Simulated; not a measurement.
# TlCl under strain

Level of theory: DFT PBE, scalar-relativistic, plane waves, PAW. Settings: 420 eV cutoff, 6×6×4 k-mesh, Gaussian smearing of 0.02 eV, no spin polarisation.

Reference structure (relaxed):

```xyz
4
Lattice="3.2645 3.2645 0.0000 -3.2645 3.2645 0.0000 0.0000 0.0000 6.5290" Properties=species:S:1:pos:R:3 pbc="T T T"
Tl    0.0000    0.0000    0.0000
Tl    0.0000    3.2645    3.2645
Cl    0.0000    3.2645    0.0000
Cl    0.0000    0.0000    3.2645
```

Deformation: shear that moves c along a by the strain times its height over the a-b plane, the cell held and the atoms relaxed, all within the symmetry that the strain leaves. Energies are extrapolated to zero smearing. Stress is positive in compression, on the Cartesian axes of the cell above. Gaps are Kohn–Sham gaps over the whole zone.

Spin-orbit coupling is left out, which matters for the bands and energies of heavy elements.

```tsv
strain (%)	ΔE (meV/atom)	a (Å)	b (Å)	c (Å)	σxx (GPa)	σyy (GPa)	σzz (GPa)	σyz (GPa)	σxz (GPa)	σxy (GPa)	gap (eV)
+0.0	0.0	4.617	4.617	6.529	0.03	0.03	0.05	0.00	0.00	0.00	2.55
+1.0	?	4.617	4.617	6.529	?	?	?	?	?	?	?
+2.0	0.2	4.617	4.617	6.530	0.02	0.02	0.04	-0.06	-0.06	0.00	2.51
+3.0	0.4	4.617	4.617	6.532	0.02	0.02	0.04	-0.09	-0.09	-0.01	2.48
+4.0	?	4.617	4.617	6.534	?	?	?	?	?	?	?
+6.0	1.7	4.617	4.617	6.541	0.00	0.00	0.01	-0.18	-0.18	-0.02	2.41
```

(1) Fill in the row at +1.0 %.

(2) Fill in the row at +4.0 %.

Results:

(1) ΔE 0.0 meV/atom; σxx 0.02 GPa; σyy 0.02 GPa; σzz 0.04 GPa; σyz -0.03 GPa; σxz -0.03 GPa; σxy 0.00 GPa; gap 2.53 eV.

(2) ΔE 0.7 meV/atom; σxx 0.01 GPa; σyy 0.01 GPa; σzz 0.03 GPa; σyz -0.12 GPa; σxz -0.12 GPa; σxy -0.01 GPa; gap 2.46 eV.

This rock-salt form isn't the usual stable structure of the compound.

Timing: 12 of the runs behind this (inputs of 4 atoms) took 3.7 to 23 s of wall time each (median 8.8 s), on one thread (processor not recorded). The program was a development build.
